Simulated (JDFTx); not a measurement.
InP:

```
In P
1.0
     4.16811    0.00000    0.00000
    -2.08406    3.60969    0.00000
     0.00000    0.00000    6.83999
In P
2 2
Direct
  0.33333 0.66667 0.00020
  0.66667 0.33333 0.50020
  0.33333 0.66667 0.37480
  0.66667 0.33333 0.87480
```

Measurements of this composition are mostly on another form, of space group No. 216.

| Item | Value |
| --- | --- |
| Program | JDFTx 1.7.0 (patched build) |
| Task | relaxation of cell and atoms |
| Functional | LDA |
| Potentials or basis | PseudoDojo-SR-LDA-0.4.1-standard |
| Cutoff | 952 eV |
| Density cutoff | 7619 eV |
| k mesh | 6 × 6 × 3 |
| Occupations | fermi-dirac, width 0.05 eV |
| Spin | no spin polarisation |

At the start: pressure -2.7 GPa; volume 25.73 Å³/atom.

Q: Where does the relaxation end?

A: Over 7 steps the energy falls by 9.5 meV/atom and the volume is 24.66 Å³/atom (-4.1 %); space group P6_3mc (No. 186, to 0.05 Å).

Step by step:
```
step  energy change (eV)  largest force (eV/Å)  pressure (GPa)  volume (Å³)
   1              0.0000                0.0027           -2.74       102.91
   2             -0.0120                0.0007           -2.30       102.15
   3             -0.0380                0.0084            0.13        98.46
   4             -0.0381                0.0149            0.00        98.63
   5             -0.0381                0.0010           -0.01        98.65
   6             -0.0381                0.0006            0.00        98.64
   7             -0.0381                0.0007           -0.01        98.64
```

Final structure:
```
In P
1.0
     4.10864    0.00000    0.00000
    -2.05432    3.55818    0.00000
     0.00000    0.00000    6.74733
In P
2 2
Direct
  0.33333 0.66667 0.00031
  0.66667 0.33333 0.50031
  0.33333 0.66667 0.37469
  0.66667 0.33333 0.87468
```

Run time: the LDA cell relaxation behind this (4 atoms in its input) needed 10 min of wall time on one thread of Arm Neoverse V1. The command was `jdftx -c 1 -i InP.in -o InP.out`. The host was shared with other jobs, which can slow a run.
